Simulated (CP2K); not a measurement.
# FeO (Wuestite) under changes of volume

One of the cells (10.013 Å³/atom); the others are scaled copies at fixed shape and fractional positions:

```
Fe O
1.0
     3.04820    0.00000    0.00000
     1.52410    2.63982    0.00000
     1.52410    0.87994    2.48884
Fe O
1 1
Direct
  0.00000 0.00000 0.00000
  0.50000 0.50000 0.50000
```

```yaml
Program: CP2K 2026.2
Functional: PBEsol
Potentials_or_basis: POTENTIAL_UZH Fe GTH-PBE-q16, O GTH-PBE-q6; TZVP-MOLOPT-PBE-GTH basis
Density_cutoff: 8163 eV
k_mesh: 11 × 11 × 11
Occupations: fermi-dirac, width 0.1 eV
Spin: collinear spin, ferromagnetic start
Starting_moments: "[3.0, 0.0] μB"
```

```csv
volume (Å³/atom),energy over the lowest point (meV/atom),pressure (GPa)
9.413,?,?
9.613,0.00,0.4
9.813,2.44,-3.7
10.013,9.78,-7.4
10.214,21.47,-10.6
10.414,37.03,-13.5
10.614,55.99,-16.1
```

What does the run at 9.413 Å³/atom give?

Energy over the lowest point 3.05 meV/atom; pressure 5.0 GPa.

Worked out: A Birch-Murnaghan fit of order 3 (a polynomial in V^(-2/3)) to the other rows has its minimum at 9.62 Å³/atom with B0 = V·E''(V) = 210 GPa and B' = 4.6. It gives 3.02 meV/atom at 9.413 Å³/atom, against the run's 3.05, and -dE/dV = 4.8 GPa, against 5.0.

Energies are extrapolated to zero smearing.

Caveats: the potentials were made for another functional, which shifts forces and pressure; the basis of atomic orbitals isn't converged, which shifts pressures, moduli and gaps; a cell with one magnetic atom can't hold antiferromagnetic order, which such compounds often take.

Time and hardware: 7 timed runs behind this (PBEsol single point; inputs of 2 atoms) took 75 to 85 s of wall time each (median 78 s), on one thread of AMD EPYC 9R45 (Zen 5). Launch command: `OMP_NUM_THREADS=1 cp2k.psmp -i feo_eos.inp -o feo_eos.out`. The hosts were shared, so the times are rough.
